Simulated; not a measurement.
## Two states of LiMnO2

```
CELL_PARAMETERS angstrom
2.78089 0.00000 0.00000
0.00000 5.70752 0.00000
0.00000 0.00000 4.53271
ATOMIC_POSITIONS crystal
Mn 0.25000 0.63470 0.25000
Mn 0.75000 0.36530 0.75000
Li 0.25000 0.12600 0.25000
Li 0.75000 0.87400 0.75000
O 0.25000 0.14400 0.75000
O 0.75000 0.85600 0.25000
O 0.25000 0.60200 0.75000
O 0.75000 0.39800 0.25000
```

Level: r2SCAN; 500 eV; 6×3×4 (shifted by 0.5, 0, 0 steps) mesh; fermi-dirac occupations (width 0.1 eV); the program, fixed geometry.

State A: Mn1 up, Mn2 down (collinear spin). State B: Mn1 up, Mn2 up (collinear spin).

Question: Which state is lower, and how do they differ?

Answer: State A is lower by 4.7 meV an atom at zero smearing.

```csv
state,free energy (meV/atom),largest moment in a small sphere (μB),net moment (μB/cell),gap on mesh (eV),pressure (GPa),largest force (eV/Å)
A,0.0,3.18,0.00,1.13,4.3,0.43
B,4.6,3.20,8.00,0.94,5.0,0.46
```

Origin: a database entry at a rescaled volume. Caveats: an odd or shifted mesh can miss the band edges, so this level's true gap may be smaller.

Run times: of two timed runs behind this (inputs of 8 atoms), the shorter took 62 s of wall time and the longer 94 s, on one thread (processor not recorded). The program was a development build.
